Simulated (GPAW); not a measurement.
Write an ASE script for GPAW 26.7.0 that does the following.

* Task: relaxation of cell and atoms
* Functional: PBEsol
* Potentials or basis: PAW data sets generated in the run's folder for this functional
* Cutoff: 800 eV
* Basis: pw
* k mesh: 10 × 10 × 8
* Occupations: fermi-dirac, width 0.05 eV
* Spin: no spin polarisation
* Maxiter: 150
* Optimizer: FIRE
* Fmax: 0.01 eV/Å
* Max steps: 60
* Convergence: density=1e-05 forces=0.0001

The structure of MgB2 lies in POSCAR:

```
MgB2
1.0
    3.0850000000      0.0000000000      0.0000000000
   -1.5425000000      2.6716883707      0.0000000000
    0.0000000000      0.0000000000      3.5230000000
Mg B
1 2
Direct
    0.0000000000      0.0000000000      0.0000000000
    0.6666666667      0.3333333333      0.5000000000
    0.3333333333      0.6666666667      0.5000000000
```

These files were run (other wordings do the same):

run.py

```python
from ase.filters import FrechetCellFilter
from ase.io import read, write
from ase.optimize import FIRE
from gpaw import GPAW, PW, setup_paths

setup_paths.insert(0, '.')

atoms = read('POSCAR')

calc = GPAW(mode=PW(800),
            xc='PBEsol',
            kpts={'size': (10, 10, 8), 'gamma': True},
            occupations={'name': 'fermi-dirac', 'width': 0.05},
            nbands=17,
            convergence={'density': 1e-05, 'forces': 0.0001},
            maxiter=150,
            txt='gpaw.txt')
atoms.calc = calc
opt = FIRE(FrechetCellFilter(atoms), trajectory='relax.traj', logfile='-')
done = opt.run(fmax=0.01, steps=60)
calc.write('gs.gpw')
write('result.traj', atoms)
print('Converged:', done)
print('Cell:', atoms.cell.cellpar().round(4))
print('Volume:', round(atoms.get_volume(), 4))
print(atoms.get_scaled_positions().round(5))
```

Potentials or basis: PAW data sets generated in the run's folder for this functional, pw.

The run is started by

```sh
$ gpaw-setup -f PBEsol B Mg
$ OMP_NUM_THREADS=1 python run.py
```

Results of the run:

```
Relaxed volume                         : 9.48 Å³/atom
Relaxed cell                           : a = 3.070 Å, b = 3.070 Å, c = 3.485 Å, α = 90.00°, β = 90.00°, γ = 120.00°
Space group after relaxing (to 0.05 Å) : P6/mmm (No. 191)
Energy gained by relaxing              : 1.8 meV/atom
Ionic steps                            : 20
Pressure after relaxing                : -0.2 GPa
Band gap on the k mesh                 : none (metal or under the smearing width)
```

Caveat: the real-space grid changes only in steps as the cell moves.

Wall time 7.7 min on 1 thread of Intel(R) Xeon(R) Processor @ 2.70GHz, with other jobs on the host, peak memory 0.42 GiB.
